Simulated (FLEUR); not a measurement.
# HgI2 (Cmc2_1) in FLEUR: settings compared

The runs below take HgI2 through band structure, with LDA, r2SCAN.

Everything below comes from runs of FLEUR MaX-R8.1 (later development tree). Logs are shortened: lines on timing, memory, paths and dates and some standing lists are left out, and cuts for length are marked.

## (1) The crystal as given

It takes space group Cmc2_1 (No. 36, orthorhombic). Conventional cell: a = 4.734 Å, b = 7.408 Å, c = 13.943 Å, α = 90.00°, β = 90.00°, γ = 90.00°. Hg (site symmetry m) has 2 I at 2.63 Å as nearest neighbours. I (site symmetry m) is surrounded by 1 Hg at 2.63 Å. I (site symmetry m) has 1 Hg at 2.63 Å as nearest neighbours.

## (2) Band structure, LDA

The input, inp.xml:

```xml
<?xml version="1.0" encoding="UTF-8" standalone="no"?>
<fleurInput fleurInputVersion="0.39">
   <comment>
      HgI2                                                                                                
   </comment>
   <calculationSetup>
      <cutoffs Kmax="4.39" Gmax="13.6" GmaxXC="13.6" numbands="0"/>
      <scfLoop itmax="60" minDistance="0.00001" maxIterBroyd="15" imix="Anderson" alpha="0.05" precondParam="0.0" spinf="2.0" sdNocoIR="T"/>
      <coreElectrons ctail="T" frcor="F" kcrel="0" coretail_lmax="0"/>
      <xcFunctional name="vwn" relativisticCorrections="F"/>
      <magnetism jspins="1"/>
      <soc l_soc="F" theta="0.0" phi="0.0" spav="F"/>
      <expertModes spex="0" secvar="F"/>
      <geometryOptimization l_f="F" forcealpha="1.0" forcemix="BFGS" epsdisp="0.00001" epsforce="0.00001"/>
      <ldaU l_linMix="F" mixParam="0.05" spinf="1.0"/>
   </calculationSetup>
   <cell>
      <bzIntegration valenceElectrons="132.0" mode="hist" fermiSmearingEnergy="0.00183747">
         <kPointListSelection listName="default-1"/>
         <!-- k-points included here -->
         <xi:include xmlns:xi="http://www.w3.org/2001/XInclude" href="kpts.xml"> </xi:include>
      </bzIntegration>
      <!-- symmetry operations included here -->
      <xi:include xmlns:xi="http://www.w3.org/2001/XInclude" href="sym.xml"> </xi:include>
[... 41 lines left out ...]
   <atomGroups>
      <atomGroup species="Mercury (Hg)">
         <relPos label="                   1">.3414000000 -.3414000000 -.4961000000</relPos>
         <relPos label="                   2">-.3414000000 .3414000000 .0039000000</relPos>
         <force calculate="T" relaxXYZ="TTT"/>
      </atomGroup>
      <atomGroup species="Iodine (I)">
         <relPos label="                   3">-.4069000000 .4069000000 .3711000000</relPos>
         <relPos label="                   4">.4069000000 -.4069000000 -.1289000000</relPos>
         <force calculate="T" relaxXYZ="TTT"/>
      </atomGroup>
      <atomGroup species="Iodine (I)">
         <relPos label="                   5">.0894000000 -.0894000000 -.3632000000</relPos>
         <relPos label="                   6">-.0894000000 .0894000000 .1368000000</relPos>
         <force calculate="T" relaxXYZ="TTT"/>
      </atomGroup>
   </atomGroups>
   <output dos="F" band="F" slice="F">
      <checks vchk="F" cdinf="F"/>
      <bandDOS minEnergy="-.5*Htr" maxEnergy="0.5*Htr" sigma="0.015" storeEVData="T"/>
      <vacuumDOS vacdos="F" integ="F" star="F" nstars="0" locx1="0.0" locy1="0.0" locx2="0.0" locy2="0.0" nstm="0" tworkf="0.0"/>
      <unfoldingBand unfoldBand="F" supercellX="1" supercellY="1" supercellZ="1"/>
      <plotting iplot="0" polar="F">
         <plot TwoD="T" vec1="  1.0  0.0  0.0" vec2="  0.0  1.0  0.0" vec3="  0.0  0.0  1.0" zero="  0.0  0.0  0.0" file="plot"/>
      </plotting>
      <chargeDensitySlicing numkpt="0" minEigenval="0.0" maxEigenval="0.0" nnne="0" pallst="F"/>
      <specialOutput eonly="F"/>
      <moessbauerParams electricFieldGradient="T" isomerShift="T" coreHyperfine="T" valenceHyperfine="T"/>
      <magneticCircularDichroism mcd="F" energyLo="-10.0" energyUp="0.0"/>
   </output>
  <!-- We include the file relax.xml here to enable relaxations (see documentation) -->
  <xi:include xmlns:xi="http://www.w3.org/2001/XInclude" href="relax.xml"> <xi:fallback/> </xi:include>
</fleurInput>
```

The input, crystal.txt:

```
HgI2
&input cartesian=F /
2.3668000000  -3.7041500000  0.0000000000
2.3668000000  3.7041500000  0.0000000000
0.0000000000  0.0000000000  13.9430000000
1.8897261246
1.0 1.0 1.0

6
80 0.3414000000  0.6586000000  0.5039000000
80 0.6586000000  0.3414000000  0.0039000000
53 0.5931000000  0.4069000000  0.3711000000
53 0.4069000000  0.5931000000  0.8711000000
53 0.0894000000  0.9106000000  0.6368000000
53 0.9106000000  0.0894000000  0.1368000000

&kpt div1=7 div2=7 div3=2 gamma=T /
```

The input, inp.xml (bands):

```
<?xml version="1.0" encoding="UTF-8" standalone="no"?>
<fleurInput fleurInputVersion="0.39">
   <comment>
      HgI2                                                                                                
   </comment>
   <calculationSetup>
      <cutoffs Kmax="4.39" Gmax="13.6" GmaxXC="13.6" numbands="0"/>
      <scfLoop itmax="60" minDistance="0.00001" maxIterBroyd="15" imix="Anderson" alpha="0.05" precondParam="0.0" spinf="2.0" sdNocoIR="T"/>
      <coreElectrons ctail="T" frcor="F" kcrel="0" coretail_lmax="0"/>
      <xcFunctional name="vwn" relativisticCorrections="F"/>
      <magnetism jspins="1"/>
      <soc l_soc="F" theta="0.0" phi="0.0" spav="F"/>
      <expertModes spex="0" secvar="F"/>
      <geometryOptimization l_f="F" forcealpha="1.0" forcemix="BFGS" epsdisp="0.00001" epsforce="0.00001"/>
      <ldaU l_linMix="F" mixParam="0.05" spinf="1.0"/>
   </calculationSetup>
   <cell>
      <bzIntegration valenceElectrons="132.0" mode="hist" fermiSmearingEnergy="0.00183747">
         <kPointListSelection listName="path-1"/>
         <!-- k-points included here -->
         <xi:include xmlns:xi="http://www.w3.org/2001/XInclude" href="kpts.xml"> </xi:include>
      </bzIntegration>
      <!-- symmetry operations included here -->
      <xi:include xmlns:xi="http://www.w3.org/2001/XInclude" href="sym.xml"> </xi:include>
[... 40 lines left out ...]
   </atomSpecies>
   <atomGroups>
      <atomGroup species="Mercury (Hg)">
         <relPos label="                   1">.3414000000 -.3414000000 -.4961000000</relPos>
         <relPos label="                   2">-.3414000000 .3414000000 .0039000000</relPos>
         <force calculate="T" relaxXYZ="TTT"/>
      </atomGroup>
      <atomGroup species="Iodine (I)">
         <relPos label="                   3">-.4069000000 .4069000000 .3711000000</relPos>
         <relPos label="                   4">.4069000000 -.4069000000 -.1289000000</relPos>
         <force calculate="T" relaxXYZ="TTT"/>
      </atomGroup>
      <atomGroup species="Iodine (I)">
         <relPos label="                   5">.0894000000 -.0894000000 -.3632000000</relPos>
         <relPos label="                   6">-.0894000000 .0894000000 .1368000000</relPos>
         <force calculate="T" relaxXYZ="TTT"/>
      </atomGroup>
   </atomGroups>
   <output dos="F" band="T" slice="F">
      <checks vchk="F" cdinf="F"/>
      <bandDOS minEnergy="-.5*Htr" maxEnergy="0.5*Htr" sigma="0.015" storeEVData="T"/>
      <vacuumDOS vacdos="F" integ="F" star="F" nstars="0" locx1="0.0" locy1="0.0" locx2="0.0" locy2="0.0" nstm="0" tworkf="0.0"/>
      <unfoldingBand unfoldBand="F" supercellX="1" supercellY="1" supercellZ="1"/>
      <plotting iplot="0" polar="F">
         <plot TwoD="T" vec1="  1.0  0.0  0.0" vec2="  0.0  1.0  0.0" vec3="  0.0  0.0  1.0" zero="  0.0  0.0  0.0" file="plot"/>
      </plotting>
      <chargeDensitySlicing numkpt="0" minEigenval="0.0" maxEigenval="0.0" nnne="0" pallst="F"/>
      <specialOutput eonly="F"/>
      <moessbauerParams electricFieldGradient="T" isomerShift="T" coreHyperfine="T" valenceHyperfine="T"/>
      <magneticCircularDichroism mcd="F" energyLo="-10.0" energyUp="0.0"/>
   </output>
  <!-- We include the file relax.xml here to enable relaxations (see documentation) -->
  <xi:include xmlns:xi="http://www.w3.org/2001/XInclude" href="relax.xml"> <xi:fallback/> </xi:include>
</fleurInput>
```

Potentials or basis: all-electron, FLAPW.

Run with:

```sh
$ inpgen -f crystal.txt -profile fastHighL
$ # inp.xml edited to the form shown
$ mpirun -n 4 fleur_MPI -pe_per_kpt 1
$ mpirun -n 4 fleur_MPI -pe_per_kpt 1   # second run, on inp.xml (bands)
```

What it wrote:

```text
Welcome to FLEUR        (www.flapw.de)
      MaX-Release 8.1          (www.max-centre.eu)

 ========== k-point set info ==========
 Selected k-point list: default-1
 k-point list type: mesh
 7 x 7 x 2
 Number of k points: 32

 ------------Calculation Setup---------------------------
 Number of MPI-tasks      :            4
 Number of PE/node        :            4
 Number of OMP-threads    :            1
 Using exactly            1  PE per kpt
 Using exactly            1  PE per kpt
 Using exactly            1  PE per kpt
 Using exactly            1  PE per kpt
 k-points in parallel     :            4
 pe's per k-point         :            1
 No of k-point loops      :            8
 Eigenvalue solver        :       lapack
 Number of basis functions:         2636
 Approximate size of matrices (H+S) per k-point:         0.207 GB
 --------------------------------------------------------
 Iteration:     1   Distance:       7.08448751 me/bohr^3
 Iteration:     2   Distance:       6.56196767 me/bohr^3
 Iteration:     3   Distance:       3.53510576 me/bohr^3
 Iteration:     4   Distance:       1.13940155 me/bohr^3
 Iteration:     5   Distance:       0.94788655 me/bohr^3
 Iteration:     6   Distance:       0.26875070 me/bohr^3
 Iteration:     7   Distance:       0.10257606 me/bohr^3
 Iteration:     8   Distance:       0.07560532 me/bohr^3
 Iteration:     9   Distance:       0.01335476 me/bohr^3
 Iteration:    10   Distance:       0.00480717 me/bohr^3
 Iteration:    11   Distance:       0.00241075 me/bohr^3
 Iteration:    12   Distance:       0.00052691 me/bohr^3
 Iteration:    13   Distance:       0.00036708 me/bohr^3
 Iteration:    14   Distance:       0.00008073 me/bohr^3
 Iteration:    15   Distance:       0.00001997 me/bohr^3
 Iteration:    16   Distance:       0.00001812 me/bohr^3
 Iteration:    17   Distance:       0.00000832 me/bohr^3

 ********************************************************************
 Run finished successfully
 Stop message:
   all done
 ********************************************************************
```

Wall time 40 min (4 MPI ranks of Arm Neoverse V1, shared host).

Results:

* Free energy: -1843712.9822 eV
* Band gap on the k mesh: 1.96 eV, indirect (least direct gap 2.09 eV)
* Band gap along the path: 1.89 eV, indirect (least direct gap 2.09 eV)
* Valence electrons inside the program's atomic spheres: Hg 17.38; I 20.18 (radii Hg 2.23, I 2.37 bohr)

Levels at the corners of the path, in eV from the valence-band top:
| point | band 63 | band 64 | band 65 | band 66 | band 67 | band 68 | band 69 | band 70 |
| --- | --- | --- | --- | --- | --- | --- | --- | --- |
| Γ | -0.16 | -0.12 | -0.10 | -0.05 | 2.03 | 3.19 | 4.01 | 4.13 |
| X | -0.88 | -0.72 | -0.71 | -0.08 | 2.25 | 2.59 | 4.98 | 5.07 |
| S | -0.46 | -0.45 | -0.29 | -0.24 | 2.19 | 2.54 | 4.02 | 4.13 |
| R | -0.58 | -0.58 | -0.26 | -0.26 | 2.46 | 2.46 | 4.06 | 4.06 |
| A | -0.80 | -0.80 | -0.34 | -0.34 | 2.38 | 2.38 | 5.03 | 5.03 |
| Z | -0.14 | -0.14 | 0.00 | 0.00 | 2.61 | 2.61 | 4.09 | 4.09 |
| Γ | -0.16 | -0.12 | -0.10 | -0.05 | 2.03 | 3.19 | 4.01 | 4.13 |
| Y | -0.68 | -0.45 | -0.23 | -0.22 | 1.89 | 2.19 | 4.51 | 4.95 |
| X1 | -0.88 | -0.72 | -0.71 | -0.08 | 2.25 | 2.59 | 4.98 | 5.07 |
| A1 | -0.80 | -0.80 | -0.34 | -0.34 | 2.38 | 2.38 | 5.03 | 5.03 |
| T | -0.47 | -0.47 | -0.41 | -0.41 | 2.15 | 2.15 | 4.61 | 4.61 |
| Y | -0.68 | -0.45 | -0.23 | -0.22 | 1.89 | 2.19 | 4.51 | 4.95 |
| Z | -0.14 | -0.14 | 0.00 | 0.00 | 2.61 | 2.61 | 4.09 | 4.09 |
| T | -0.47 | -0.47 | -0.41 | -0.41 | 2.15 | 2.15 | 4.61 | 4.61 |

Core levels (eV from the Fermi level):
```csv
atom,levels
1 Hg,"1s1/2 -82979.2, 2s1/2 -14692.8, 2p1/2 -14099.0, 2p3/2 -12153.0, 3s1/2 -3483.0, 3p1/2 -3215.3, 3p3/2 -2784.4, 4s1/2 -762.0, 3d3/2 -2340.6, 3d5/2 -2248.1, 4p1/2 -647.4, 4p3/2 -543.1, 4d3/2 -355.5, 4d5/2 -336.1, 4f5/2 -94.4, 4f7/2 -90.2"
2 Hg,"1s1/2 -82979.2, 2s1/2 -14692.8, 2p1/2 -14099.0, 2p3/2 -12153.0, 3s1/2 -3483.0, 3p1/2 -3215.3, 3p3/2 -2784.4, 4s1/2 -762.0, 3d3/2 -2340.6, 3d5/2 -2248.1, 4p1/2 -647.4, 4p3/2 -543.1, 4d3/2 -355.5, 4d5/2 -336.1, 4f5/2 -94.4, 4f7/2 -90.2"
3 I,"1s1/2 -32918.6, 2s1/2 -5080.2, 2p1/2 -4768.5, 2p3/2 -4470.1, 3s1/2 -1019.8, 3p1/2 -890.7, 3p3/2 -834.6, 4s1/2 -173.6, 3d3/2 -606.3, 3d5/2 -594.5"
4 I,"1s1/2 -32918.6, 2s1/2 -5080.2, 2p1/2 -4768.5, 2p3/2 -4470.1, 3s1/2 -1019.8, 3p1/2 -890.7, 3p3/2 -834.6, 4s1/2 -173.6, 3d3/2 -606.3, 3d5/2 -594.5"
5 I,"1s1/2 -32918.6, 2s1/2 -5080.2, 2p1/2 -4768.5, 2p3/2 -4470.1, 3s1/2 -1019.8, 3p1/2 -890.7, 3p3/2 -834.6, 4s1/2 -173.6, 3d3/2 -606.3, 3d5/2 -594.5"
6 I,"1s1/2 -32918.6, 2s1/2 -5080.2, 2p1/2 -4768.5, 2p3/2 -4470.1, 3s1/2 -1019.8, 3p1/2 -890.7, 3p3/2 -834.6, 4s1/2 -173.6, 3d3/2 -606.3, 3d5/2 -594.5"
```

Caveat: spin-orbit coupling is left out, which moves the levels of the heavy elements. A hybrid or GW would open this gap; LDA tends to underestimate it.

(Continued in part 2 of 2.)
